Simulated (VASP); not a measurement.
# ZnF₂: forms and broadenings of the independent-particle spectrum

ZnF₂, P4_2/mnm (no. 136), 6 atoms in the cell. PBE, independent-particle dielectric function; PAW potentials Zn, F (PBE set).

## Input

INCAR.step1:
```
PREC = Accurate
ENCUT = 460
ISMEAR = 0
SIGMA = 0.02
EDIFF = 1E-8
LASPH = T
KPAR = 4
LWAVE = F
LCHARG = F
LEPSILON = T
```

INCAR.step2, as INCAR.step1 but for:
```
- LWAVE = F
- LEPSILON = T
+ LWAVE = T
+ NBANDS = 90
```

INCAR.step3:
```
PREC = Accurate
ENCUT = 460
ISMEAR = 0
SIGMA = 0.02
EDIFF = 1E-7
LASPH = T
KPAR = 4
LWAVE = F
LCHARG = F
LOPTICS = T
NBANDS = 90
NEDOS = 2000
CSHIFT = 0.1
ALGO = None
NELM = 1
ISTART = 1
```

INCAR.step4, as INCAR.step3 but for:
```
+ LNABLA = T
```

INCAR.step5, as INCAR.step4 but for:
```
- LNABLA = T
+ LPEAD = T
+ IPEAD = 3
```

INCAR.step6, as INCAR.step5 but for:
```
- IPEAD = 3
+ IPEAD = 1
```

INCAR.step7 changes the same tag again: IPEAD = 4.

INCAR.step8, as INCAR.step7 but for:
```
- CSHIFT = 0.1
- LPEAD = T
- IPEAD = 4
+ CSHIFT = 0.2
```

INCAR.step9, as INCAR.step8 but for:
```
- CSHIFT = 0.2
+ CSHIFT = 0.3
```

INCAR.step10 changes the same tag again: CSHIFT = 0.03.

INCAR.step11, as INCAR.step10 but for:
```
- ISMEAR = 0
- CSHIFT = 0.03
+ ISMEAR = -5
+ CSHIFT = 0.1
```

INCAR.step12, as INCAR.step11 but for:
```
- ISMEAR = -5
- SIGMA = 0.02
+ ISMEAR = 0
+ SIGMA = 0.2
```

INCAR.step13, as INCAR.step12 but for:
```
- SIGMA = 0.2
+ SIGMA = 0.02
+ OMEGAMAX = 12
```

INCAR.step14, as INCAR.step13 but for:
```
- OMEGAMAX = 12
+ OMEGAMAX = 60
```

KPOINTS:
```
k-points
0
Gamma
  4 4 6
```

POSCAR:
```
ZnF2
1.0
    4.7048000000      0.0000000000      0.0000000000
    0.0000000000      4.7048000000      0.0000000000
    0.0000000000      0.0000000000      3.1338000000
Zn F
2 4
Direct
    0.5000000000      0.5000000000      0.5000000000
    0.0000000000      0.0000000000      0.0000000000
    0.8024000000      0.1976000000      0.5000000000
    0.6976000000      0.6976000000      0.0000000000
    0.1976000000      0.8024000000      0.5000000000
    0.3024000000      0.3024000000      0.0000000000
```

Commands (each step's output is kept before the next begins):
```
cat potpaw_PBE.64/Zn/POTCAR potpaw_PBE.64/F/POTCAR > POTCAR
cp INCAR.step1 INCAR
mpirun -np 4 vasp_std > vasp.out
rm WAVECAR CHG
cp INCAR.step2 INCAR
mpirun -np 4 vasp_std > vasp.out
cp INCAR.step3 INCAR
mpirun -np 4 vasp_std > vasp.out
cp INCAR.step4 INCAR
mpirun -np 4 vasp_std > vasp.out
cp INCAR.step5 INCAR
mpirun -np 4 vasp_std > vasp.out
cp INCAR.step6 INCAR
mpirun -np 4 vasp_std > vasp.out
cp INCAR.step7 INCAR
mpirun -np 4 vasp_std > vasp.out
cp INCAR.step8 INCAR
mpirun -np 4 vasp_std > vasp.out
cp INCAR.step9 INCAR
mpirun -np 4 vasp_std > vasp.out
cp INCAR.step10 INCAR
mpirun -np 4 vasp_std > vasp.out
cp INCAR.step11 INCAR
mpirun -np 4 vasp_std > vasp.out
cp INCAR.step12 INCAR
mpirun -np 4 vasp_std > vasp.out
cp INCAR.step13 INCAR
mpirun -np 4 vasp_std > vasp.out
cp INCAR.step14 INCAR
mpirun -np 4 vasp_std > vasp.out
```

## Result

- Direct gap on the mesh (eV): 3.48
- Gap on the mesh (eV): 3.48
- Bands: 90

One ground state, settings moved in the last step alone:

| Settings | ε at zero frequency | Mean energy of the absorption, weighted by Im ε (eV) | Time (s) |
|---|---|---|---|
| longitudinal form, CSHIFT 0.1 | 2.53 | 13.06 | 4 |
| transversal form (LNABLA) | 2.40 | 12.91 | 4 |
| finite differences (LPEAD), order 3 | 2.53 | 13.07 | 10 |
| finite differences (LPEAD), order 1 | 2.45 | 13.19 | 6 |
| finite differences (LPEAD), order 4 | 2.53 | 13.07 | 13 |
| CSHIFT 0.2 | 2.53 | 13.04 | 4 |
| CSHIFT 0.3 | 2.53 | 13.01 | 4 |
| tetrahedron method | 2.51 | 13.13 | 5 |
| SIGMA 0.2 | 2.53 | 13.06 | 5 |
| OMEGAMAX 12, which cuts the spectrum short | 1.68 | – | 4 |
| OMEGAMAX 60 | 2.53 | 13.06 | 4 |

The mean energy covers the spectrum up to 20 eV.

On the same mesh, density-functional perturbation theory with local fields gives ε = 2.53.

Limits: The 4×4×6 mesh is coarse for a spectrum: peaks stand apart that a denser mesh merges; ε and the spectrum are means over the tensor's diagonal, which can differ by direction here.

VASP 6.6.1 took 213 s on 4 cores (Intel Xeon Platinum 8259CL @ 2.50GHz (Skylake/Cascade Lake)), a shared host.
